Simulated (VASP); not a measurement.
# Find the fault: Sn, phonon-limited transport

Sn, Fd-3m (no. 227), 2 atoms in the cell. PBE, Boltzmann transport, phonon-limited lifetimes; PAW potentials Sn_d (PBE set).

The run ends normally, but its results are wrong: conductivity at 300 K 4132 in place of 1.1e5 S/m.

The input:

INCAR.step1:
```
SYSTEM = Sn
PREC = Accurate
ENCUT = 320
EDIFF = 1E-8
LREAL = .False.
LASPH = .True.
LWAVE = .False.
LCHARG = .False.
ALGO = Normal
NELM = 100
ISMEAR = 1
SIGMA = 0.1
GGA = PE
IBRION = 2
ISIF = 3
NSW = 60
EDIFFG = -0.001
```

INCAR.step2:
```
SYSTEM = Sn
PREC = Accurate
ENCUT = 320
EDIFF = 1E-6
LREAL = .False.
LASPH = .True.
LWAVE = .False.
LCHARG = .False.
ALGO = Normal
NELM = 100
ISMEAR = 1
SIGMA = 0.1
GGA = PE
IBRION = 6
NFREE = 2
POTIM = 0.015
NSW = 1
ELPH_POT_GENERATE = .True.
ELPH_POT_LATTICE = 0.0000000000 3.3161686059 3.3161686059 3.3161686059 0.0000000000 3.3161686059 3.3161686059 3.3161686059 0.0000000000
KPAR = 4
```

INCAR.step3:
```
SYSTEM = Sn
PREC = Accurate
ENCUT = 320
EDIFF = 1E-8
LREAL = .False.
LASPH = .True.
LWAVE = .False.
LCHARG = .False.
ALGO = Normal
NELM = 100
ISMEAR = 1
SIGMA = 0.1
GGA = PE
ELPH_MODE = TRANSPORT
ELPH_IGNORE_IMAG_PHONONS = .True.
ELPH_SCATTERING_APPROX = SERTA
ELPH_ISMEAR = -24
KPAR = 8
ELPH_SELFEN_CARRIER_DEN = 0.0
ELPH_SELFEN_TEMPS = 100 200 300 400
TRANSPORT_NEDOS = 51
ELPH_NBANDS = 25
ELPH_SELFEN_G_SKIP = .True.
```

KPOINTS.step1:
```
k-points
0
Gamma
  12 12 12
```

KPOINTS.step2:
```
Automatic mesh
0
Gamma
  3 3 3
  0 0 0
```

KPOINTS.step3:
```
k-points
0
Gamma
  9 9 9
```

KPOINTS_ELPH:
```
Automatic mesh
0
Gamma
  8 8 8
  0 0 0
```

POSCAR.step1:
```
Sn
1.0
    0.0000000000      3.2333428000      3.2333428000
    3.2333428000      0.0000000000      3.2333428000
    3.2333428000      3.2333428000      0.0000000000
Sn
2
Direct
    0.7500000000      0.7500000000      0.7500000000
    0.5000000000      0.5000000000      0.5000000000
```

POSCAR.step2:
```
Sn
 1.0000000000000000
     0.0000000000000000    6.6323372117391841    6.6323372117391841
     6.6323372117391841    0.0000000000000000    6.6323372117391841
     6.6323372117391841    6.6323372117391841    0.0000000000000000
 Sn
  16
Direct
  0.3750000000000000  0.3750000000000000  0.3750000000000000
  0.3749999999999998  0.3749999999999998  0.8750000000000002
  0.3750000000000000  0.8750000000000001  0.3750000000000000
  0.3749999999999998  0.8749999999999998  0.8750000000000002
  0.8750000000000001  0.3750000000000000  0.3750000000000000
  0.8749999999999998  0.3749999999999998  0.8750000000000002
  0.8750000000000002  0.8750000000000002  0.3749999999999999
  0.8749999999999998  0.8749999999999998  0.8750000000000002
  0.2500000000000000  0.2500000000000000  0.2500000000000000
  0.2500000000000000  0.2500000000000000  0.7500000000000000
  0.2500000000000000  0.7500000000000000  0.2500000000000000
  0.2500000000000000  0.7500000000000000  0.7500000000000000
  0.7500000000000000  0.2500000000000000  0.2500000000000000
  0.7500000000000000  0.2500000000000000  0.7500000000000000
  0.7500000000000000  0.7500000000000000  0.2500000000000000
  0.7500000000000000  0.7500000000000000  0.7500000000000000
```

Commands (each step's output is kept before the next begins):
```
cat potpaw_PBE.64/Sn_d/POTCAR > POTCAR
cp INCAR.step1 INCAR
cp KPOINTS.step1 KPOINTS
cp POSCAR.step1 POSCAR
mpirun -np 8 vasp_std > vasp.out
cp CONTCAR POSCAR
cp INCAR.step2 INCAR
cp KPOINTS.step2 KPOINTS
cp POSCAR.step2 POSCAR
mpirun -np 8 vasp_std > vasp.out
cp CONTCAR_ELPH POSCAR
cp INCAR.step3 INCAR
cp KPOINTS.step3 KPOINTS
mpirun -np 8 vasp_std > vasp.out
```

## Answer

Cause: matrix elements skipped.

Changes that mend it:
```
(step 3)
- ELPH_SELFEN_G_SKIP = True
```

The working inputs serve as the yardstick here. Their own meshes and cutoffs needn't be converged.

Timing: 3 timed runs behind this (inputs of 2 atoms) needed 5.3 min to 3.7 h of wall time each, on 8 MPI ranks of Intel Xeon 6975P-C (Granite Rapids). For example: PBE relaxation, 3.7 h. The hosts were shared with other jobs.
